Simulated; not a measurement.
All numbers below come from DFT PBE, scalar-relativistic, plane waves, PAW. All cells share a 420 eV cutoff and Γ-centred k meshes spaced at most about 0.3 Å⁻¹ (about 0.25 or finer for metals, 2π included). No spin polarisation in the final relaxations.

All energies are static (0 K, no zero-point motion).

Two relaxed structures of InAs:

A.

```
CELL_PARAMETERS angstrom
4.36502 0.00000 0.00000
-2.18251 3.78021 0.00000
0.00000 0.00000 7.17353
ATOMIC_POSITIONS crystal
In 0.66667 0.33333 0.50054
In 0.33333 0.66667 0.00054
As 0.66667 0.33333 0.87496
As 0.33333 0.66667 0.37496
```

B.

```
CELL_PARAMETERS angstrom
3.03983 0.00000 0.00000
-1.51992 2.63257 0.00000
0.00000 0.00000 5.79609
ATOMIC_POSITIONS crystal
In 0.00000 0.00000 0.00000
As 0.00000 0.00000 0.50000
```

**Question.** Which form is favoured at zero pressure, and by what margin per atom?

**Answer.** A is lower, by 0.40 eV/atom. A has the wurtzite type, space group P6_3mc (No. 186), 29.6 Å³/atom and no gap on its mesh; B has space group P6/mmm (No. 191), 23.2 Å³/atom and no gap. Counting As atoms around In (those within 1.25 times the shortest such distance or 1.15 times the sum of covalent radii), A has In 4 and B has In 2. The lower one is the more open, so pressure narrows the difference. In A, In has 4 As at 2.68–2.69 Å; As is surrounded by 4 In at 2.68–2.69 Å. In B, around In lie 2 As at 2.90 Å and 6 In at 3.04 Å; As has 2 In at 2.90 Å and 6 As at 3.04 Å. Origin: A is a Materials Project cell, relaxed; B was invented. A third cell relaxed alike, in F-43m (a cell as deposited in COD), lies 9 meV/atom below the lower of the two.

The zero gap of P6_3mc may come from the functional, which often closes small gaps. Cells relaxed within their symmetry can be saddle points.

Cost: 3 of the runs behind this (PBE cell relaxation; inputs of 2 to 4 atoms) needed 33 s to 3.1 min of wall time each, on one thread of Arm Neoverse V2. Launch command: `dft run input.yaml --threads 1 --pin off --max-ram 2560MiB --backend cpu --events-out ev --progress --plain --runs-dir out`. The hosts were shared, and the program was a development build.
